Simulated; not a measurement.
Bulk crystal (NbB) after relaxation:

```cif
data_structure
_symmetry_space_group_name_H-M 'Cmcm'
_symmetry_Int_Tables_number 63
_cell_length_a 3.3050
_cell_length_b 8.7569
_cell_length_c 3.1711
_cell_angle_alpha 90.000
_cell_angle_beta 90.000
_cell_angle_gamma 90.000
_cell_volume 91.77
loop_
_atom_site_label
_atom_site_type_symbol
_atom_site_symmetry_multiplicity
_atom_site_Wyckoff_symbol
_atom_site_fract_x
_atom_site_fract_y
_atom_site_fract_z
_atom_site_occupancy
Nb1 Nb 4 c 0.00000 0.14530 0.25000 1
B1 B 4 c 0.00000 0.44188 0.25000 1
```

Miller indices refer to the conventional cell of Cmcm (No. 63), a = 3.305 Å, b = 8.757 Å, c = 3.171 Å, α = 90.00°, β = 90.00°, γ = 90.00°.

Consider the (010) slab of 12 planes, 12.4 Å thick with 15 Å of vacuum as cut; outer planes Nb (top) and B (bottom), all atoms relaxed.

The calculation used an electronic-structure code, DFT PBE, scalar-relativistic, plane waves, PAW. Cutoff 420 eV; k points 11×11×1 on the computed 12-atom cell (Γ-centred); Gaussian smearing, width 0.10 eV; no spin polarisation. A dipole correction removes the field between periodic images along c.

**Question.** Estimate the surface energy (mean of both faces).

**Answer.** 4.71 J/m².

**Question.** Give the work function.

**Answer.** 3.60 eV (top), 5.31 eV (bottom).

**Question.** Predict the dipole of the slab along +c, per cell.

**Answer.** 0.10 e·Å.

**Question.** The top two planes lie 1.834 Å apart in the bulk. How does relaxation change this?

**Answer.** The spacing becomes 1.743 Å (-5.0 %).

In some of the runs charge leaks into the vacuum, so their work functions can be off.

Wall times, where recorded: PBE single point (2 runs, 4 to 12 atoms), 9.6 to 58 s each; PBE cell relaxation (4 atoms), 2.3 min; PBE relaxation (12 atoms), 6.3 min. They ran on one thread (processor not recorded). This isn't a like-for-like benchmark. The program was a development build.
